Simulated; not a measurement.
## Relativity in YZn

```
CELL_PARAMETERS angstrom
0.00000 2.96299 2.96299
2.96299 0.00000 2.96299
2.96299 2.96299 0.00000
ATOMIC_POSITIONS crystal
Y 0.00000 0.00000 0.00000
Zn 0.50000 0.50000 0.50000
```

Atoms are numbered in the order listed.

The cell is the one relaxed in the Materials Project (mp-179), not relaxed further here; entries there can be hypothetical.

Spin polarisation is left out, and whether a magnetic state lies lower isn't shown here.

One fixed cell is solved with r²SCAN by full-potential LAPW under different relativistic treatments. Pressure is positive in compression.

Settings: a Γ-centred 11×11×11 k mesh, Fermi–Dirac smearing of 0.05 eV, basis error target 0.5 meV/atom, no spin polarisation.

```
            setting  P (GPa)  lowest level at Γ above −25 eV, from the valence-band top or, without a gap, the Fermi level (eV)
scalar-relativistic    -0.80                                                                                                  ?
   non-relativistic     0.18                                                                                                  ?
```

(1) Give the missing entry: row "non-relativistic", column "lowest level at Γ above −25 eV, from the valence-band top or, without a gap, the Fermi level (eV)".

(2) Fill in "lowest level at Γ above −25 eV, from the valence-band top or, without a gap, the Fermi level (eV)" for the row "scalar-relativistic".

Answers

(1) -23.37.

(2) -23.76.

Run times: of two timed runs behind this (inputs of 2 atoms), the shorter needed 17 s of wall time and the longer 23 s, on one thread (processor not recorded). The program was a development build.
